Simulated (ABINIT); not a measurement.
The system is SnSb (Stistaite).

```
Sb Sn
1.0
     2.15341    1.24327    3.57375
    -2.15341    1.24327    3.57375
     0.00000   -2.48655    3.57375
Sb Sn
1 1
Direct
  0.50000 0.50000 0.50000
  0.00000 0.00000 0.00000
```

Program: ABINIT 10.8.3 (patched build). Alike in all runs: potentials or basis JTH PAW PBE v2.0; no spin polarisation; cell as given; cutoff (eV) 599; smearing fermi-dirac 0.05 eV.

Q: Order these runs on this cell by their pressure, lowest first.
A. level rPW86PBE; k mesh 8 × 8 × 8; mesh quality not flagged
B. level PBE; k mesh 8 × 8 × 8; mesh quality not flagged
C. level HCTH407; k mesh 8 × 8 × 8; mesh quality not flagged
D. level PBEsol; k mesh 3 × 3 × 3; mesh quality coarse

A: D (0.0 GPa), B (1.8 GPa), C (3.3 GPa), A (5.7 GPa).

Caveats: some runs use coarse meshes; the PAW data sets were made with another functional, which shifts forces and pressure a little (some runs).

Timing: 4 timed runs behind this (inputs of 2 atoms) took 7.7 to 56 s of wall time each, on one thread of AMD EPYC 9R45 (Zen 5). Of these: PBEsol single point, 7.7 s; HCTH407 band structure, 56 s. Each time covers all that its run computed. The hosts were shared with other jobs, which can slow a run.
